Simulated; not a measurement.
Something may be wrong with this calculation of NbMoW.

The input input.yaml:

```yaml
crystal:
  lattice:
    - [-0.0454632408, 2.27316204, 6.80817098]
    - [1.60428321, -0.0320856642, 6.80817098]
    - [1.5588199692, 2.2410763758, 0.0]
  atoms:
    - { symbol: W, position: [0.66307042, 0.66307042, 0.33692958] }
    - { symbol: Mo, position: [0.00325105, 0.00325105, 0.99674895] }
    - { symbol: Nb, position: [0.33367754, 0.33367754, 0.66632246] }
hamiltonian:
  xc: pbesol
  pseudopotentials: { kind: paw }
kpoints:
  mp_grid: { grid: [1, 1, 1] }
scf:
  occupations: { method: fermi_dirac, width: 0.05 }
  max_iter: 100
output:
  forces: true
  stress: true
  eigenvalues: true
```

Potentials or basis: built-in PAW.

Run with:

```console
$ dft run input.yaml --threads 2 --pin off --max-ram 5632MiB --backend cpu --events-out ev --progress --plain --runs-dir out
```

Output:

```text
Warning: RAYON_NUM_THREADS=2 ignored (pool sized by the plan → 2); use --threads N
basis.fft_grid_basis auto: the FFT boxes are laid along the combinations [[1, -1, 0], [0, 1, 0], [0, 0, 1]] of the cell's own vectors, 2.835, 6.995 and 2.730 Å long. The dense box has 20×48×20 points. Along the cell's own vectors, as sized, it would have 48×48×20, 2.40 times as many. basis.fft_grid_basis: typed keeps the cell's own vectors: state it where this run's energies or levels are differenced outside the engine with another run's, or held beside a run that keeps those vectors.
Engine: dft, x86_64-unknown-linux-gnu
Pseudopotentials: kind: paw
Pseudopotential: W, paw, valence charge 14, recommended cutoff 420 eV (normal), W.paw
Pseudopotential: Mo, paw, valence charge 14, recommended cutoff 420 eV (normal), Mo.paw
Pseudopotential: Nb, paw, valence charge 13, recommended cutoff 420 eV (normal), Nb.paw
Functional definition: PBEsol
  exchange = pbesol_x
  correlation = pbesol_c
Crystal: 3 atoms, lattice volume = 49.636 Å³
Basis set: ecut = 420 eV, 973 PW (Γ), FFT grids on a1−a2, a2, a3, exchange–correlation on 40×96×40 points (8 copies of the dense FFT grid, shifted against one another)
Bands: 25, of which v1, the nominal top of the filled ones, is band 21 counted from 1 (20 counted from 0)
Symmetry: 2 space group operations
Space group: C2 (ITA 5), of the structure as read, at distance tolerance 3.7e-5 Å
k-points: 1
Non-local potential: W, projectors of the file, l = 0: 3, l = 1: 2, l = 2: 2, l = 3: 1
[... 31 lines left out ...]
E sigma→0 (E₀):  -19648.884000 eV
Entropy (-TS):   -0.093066 eV (-31.022 meV/atom)
Fermi energy:    19.766127 eV
--- Per-component energies (eV) ---
  E_band       = -206.650791
  E_kinetic    = 1289.398678
  E_local      = -2147.553228  (includes V_loc(G=0)·N_el)
  E_nonlocal   = 275.851212
  E_hartree    = 721.678583
  E_xc         = -625.308926
  E_vxc        = -683.632984  (∫ρ·V_xc dr)
  E_paw        = -14599.780852  (= ΣΔE_a)
  E_vpaw       = -384.073122  (= ΣTr[D̂ρ^β])
  E_aug_tail   = -0.000022  (compensation charges beyond the density's cutoff)
  E_ewald      = -4563.742712
  E_core_change = 0.619800  (= ΣΔE_core)
  E_smearing   = -0.093066  (= −TS)
  E_closure    = -0.000000  (closes the sum)
  Σ components = -19648.930533   (vs F -19648.930533, Δ=0.00e0)
--- Forces (eV/Å), atoms counted from 1 ---
  atom   1  W      0.00000000     0.00000000    -4.04413420
  atom   2  Mo    -0.00000000    -0.00000000     2.63962723
  atom   3  Nb    -0.00000000    -0.00000000     1.40442098
  max |Σ_I F_I| component: 8.60e-5 eV/Å
--- Stress (GPa, compression-positive) ---
      111.901906     -42.593797      -0.000000
      -42.593796       6.881085      -0.000000
       -0.000000      -0.000000      56.728166
  P = ⅓ Tr σ = 58.5037 GPa (585.037 kbar)
[... 3 lines left out ...]
```

Question: How did it end, and where is the flaw?

Answer: The run converged. The input holds a flaw that was put in on purpose: one k-point for a small cell (kpoints.mp_grid.grid = 1 × 1 × 1). The program doesn't stop on it, so the numbers can't be trusted though the run ends normally.

Run time: the PBEsol single point behind this (3 atoms in its input) took 0.37 s (wall time) on 2 threads of AMD EPYC 9R45 (Zen 5), with a peak memory of 0.37 GiB. The host was shared, and the program was a development build.
